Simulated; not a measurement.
**LuBi: the effect of target pressure**

Crystal: LuBi.

```
Bi Lu
1.0
     0.00000    3.10197    3.10197
     3.10197    0.00000    3.10197
     3.10197    3.10197    0.00000
Bi Lu
1 1
Direct
  0.00000 0.00000 0.00000
  0.50000 0.50000 0.50000
```

The cell comes from a database or a generator and needn't be the stable form of this composition.

Alike in all runs:

```yaml
Program: an electronic-structure code
Task: relaxation of cell and atoms
Functional: PBEsol
Potentials_or_basis: built-in PAW
Cutoff: "420 eV (not typed: the program's choice for these potentials)"
k_mesh: 8 × 8 × 8
Occupations: fermi-dirac, width 0.05 eV
Spin: no spin polarisation
```

Each run relaxes the cell or the atoms first.

**Question.** One run gave: relaxed volume 27.98 Å³/atom. Which target pressure did it use?
A. 5 GPa
B. 2 GPa
C. 0 GPa
D. 20 GPa
E. 10 GPa

**Answer.** B.

| target pressure | relaxed volume (Å³/atom) |
| --- | --- |
| 0 GPa | 28.85 |
| 2 GPa | 27.98 |
| 5 GPa | 26.88 |
| 10 GPa | 25.42 |
| 20 GPa | 23.35 |
| 30 GPa | 21.88 |

Caveats: the plane-wave basis is chosen anew once the cell has moved, so the energies of steps on either side of that aren't comparable; the PAW data sets come from PBE, with cores solved anew for the run's functional, which leaves a small shift of forces and pressure; the volume moved by over 15 % (some runs).

Cost: 6 timed runs behind this (PBEsol cell relaxation; inputs of 2 atoms) needed 7.7 to 10 s of wall time each (median 9.2 s), on 2 threads of Arm Neoverse V2. Launch command: `dft run input.yaml --threads 2 --pin off --max-ram 5632MiB --backend cpu --events-out ev --progress --plain --runs-dir out`. The hosts were shared, so the times are rough. The program was a development build.
